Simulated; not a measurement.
VRu

```yaml
crystal:
  lattice:
    - [2.96000, 0.00000, 0.00000]
    - [0.00000, 2.96000, 0.00000]
    - [0.00000, 0.00000, 3.09000]
  atoms:
    - { symbol: V, position: [0.50000, 0.50000, 0.50000] }
    - { symbol: Ru, position: [0.00000, 0.00000, 0.00000] }
```

Atoms are numbered in the order listed.

The cell is COD entry 1527436, as deposited and not checked against the literature; nothing was relaxed.

Other magnetic orders may lie lower; this is the state that the run reached.

Methods: DFT, PBE, all-electron LAPW, scalar-relativistic; DFT, PBE, PAW with the program's default frozen-core files, scalar-relativistic; DFT, PBE, all-electron PAW with datasets made for the crystal, scalar-relativistic.

For LAPW: a Γ-centred 12×12×12 k mesh, Fermi–Dirac smearing of 0.03 eV, basis error target 1 meV/atom, spin-polarised from start moments V1 1.5 μB. PAW takes a cutoff of 420 eV at this cell. The crystal-made all-electron datasets (AE datasets) take a cutoff of 300 eV at this cell. The runs share mesh, smearing and spin set-up. Values come from LAPW unless marked.

```json
{
 "Pressure at this cell": "12.2 kbar",
 "Band gap": "none: bands cross the Fermi level, a metal",
 "Stress xx, yy, zz (compression positive)": "2.54, 2.54, -1.41 GPa",
 "Moment of the cell": "0.54 μB",
 "Moments in the spheres": "V1 0.53, Ru2 -0.02 μB",
 "Density of states at the Fermi level (0.2 eV bin)": "3.14 states/eV per cell",
 "Löwdin charges (with 0.23 e of the cell spilling out of the atomic basis, so their sizes and signs hang on that basis)": "V1 0.37, Ru2 -0.14 e",
 "Bader charges (from the PAW run)": "V1 +1.01, Ru2 -1.01 e",
 "Contact hyperfine fields (crystal-made datasets)": "V1 -1.4, Ru2 -0.2 T, core polarisation included, positive along the moment of the spin-up electrons",
 "Volume per atom": "91.3 bohr³"
}
```

Time and hardware: 3 timed runs behind this (inputs of 2 atoms) took 39 s to 2.5 min of wall time each, on one thread of Arm Neoverse V1. Launch command: `dft run input.yaml --threads 1 --pin off --max-ram 3072MiB --backend cpu --events-out ev --progress --plain --runs-dir out`. The hosts were shared, and the program was a development build.
